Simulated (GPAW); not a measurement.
YSi:

```xyz
4
Lattice="2.1433 -5.2838 0.0000 2.1433 5.2838 0.0000 0.0000 0.0000 3.8337" Properties=species:S:1:pos:R:3 pbc="T T T"
Y     2.1433   -3.7977    0.9584
Y     2.1433    3.7977    2.8752
Si    2.1433   -0.7981    0.9584
Si    2.1433    0.7981    2.8752
```

The cell is a database's computed one.

Base run:

* Program: GPAW 26.7.0
* Functional: LDA
* Potentials or basis: the program's PAW data sets (release 1.2.1) made for this functional
* Cutoff: 450 eV
* Basis: pw
* k mesh: 6 × 6 × 6
* Occupations: fermi-dirac, width 0.05 eV
* Spin: no spin polarisation

Its results: band gap on the k mesh none (metal or under the smearing width); pressure -5.0 GPa; largest force 0.123 eV/Å.

Problem. The run is repeated on the same cell with these changes: functional from LDA to PBEsol; potentials or basis from the program's PAW data sets (release 1.2.1) made for this functional to PAW data sets generated in the run's folder for this functional. What comes out?

Solution. Band gap on the k mesh none (metal or under the smearing width); pressure -2.9 GPa; largest force 0.091 eV/Å.

Caveats: the cutoff is short for stress and forces, so pressures can be off by a GPa or more.

Wall time of the runs with 4 atoms in the input: PBEsol single point, 62 s on one thread of Arm Neoverse V2; LDA single point, 73 s on one thread of Arm Neoverse V1. The times give a sense of scale, and aren't a controlled comparison. The hosts were shared, so the times are rough.
